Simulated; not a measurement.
**MnAu (Pm-3m): ferro- and antiferromagnetic starts**

```
Mn Au
1.0
     0.00000    3.20776    3.20776
     3.20776    0.00000    0.00000
     0.00000    3.20776   -3.20776
Mn Au
2 2
Direct
  0.50000 0.50000 0.00000
  0.00000 0.50000 0.50000
  0.00000 0.00000 0.00000
  0.50000 0.00000 0.50000
```

Geometry: a structure from the Materials Project, repeated to hold the magnetic orders; nothing is relaxed.

Settings: PBE, 6×8×6 k mesh, Fermi–Dirac smearing of 0.03 eV. PAW means the program on its default frozen-core files; LAPW is all-electron LAPW. Site moments are integrated in spheres about the atoms, whose radii differ between the methods. Start moments of the first PAW run (μB): Mn1 4, Mn2 4.

Energies count from the run that starts all moments parallel. Patterns list the atoms that start with 0.5 μB or more.

```
               start  ΔF PAW (meV/atom)  ΔF LAPW (meV/atom)  largest moment, PAW (μB)  M, PAW (μB/cell)  order at the end, PAW  P, PAW (GPa)
          Mn1↑, Mn2↑                0.0                 0.0                      3.92              8.18                   kept           0.6
          Mn1↑, Mn2↓              +45.1               +45.1                      3.91              0.00                   kept           0.4
no spin polarisation                  ?                   –                      0.00              0.00                      –         -17.6
```

What belongs in the row "no spin polarisation", column "ΔF PAW (meV/atom)"?

+786.7.

Map the PAW energies of the orders that kept their pattern on E = −Σ J s_i s_j over ordered pairs, with couplings only between Mn atoms 3.21 Å apart. What J follows?

Per Mn atom, ΔE = Σ J·(n_parallel state − n_order), where n is the mean of Σ s_i s_j over a shell: Mn1↑, Mn2↓ has ΔE = +90.2 meV and Δn = 8.0. This gives J(3.21 Å) = +11.27 meV, which fits exactly since there are as many orders as couplings. All other shells are lumped into these numbers, so they are effective couplings.

The lowest of these ends as follows. Site moments (μB): Mn1 3.92, Mn2 3.92, Au3 0.09, Au4 0.09. Cell moment 8.18 μB. Orders of other supercells weren't tried and can lie lower.

The runs typed with the search for lower states off end where their start leads. Spin–orbit coupling is left out although heavy atoms are present. None of this fixes the real material's magnetic order: only patterns that fit the cell were computed, at zero temperature, with a functional that can overstate moments.

Timing: 5 timed runs behind this (inputs of 4 atoms) took 3.2 s to 1.7 min of wall time each (median 15 s), on 2 threads of Arm Neoverse V1. Launch command: `dft run input.yaml --threads 2 --pin off --max-ram 6144MiB --backend cpu --events-out ev --progress --plain --runs-dir out`. The hosts were shared with other jobs. The program was a development build.
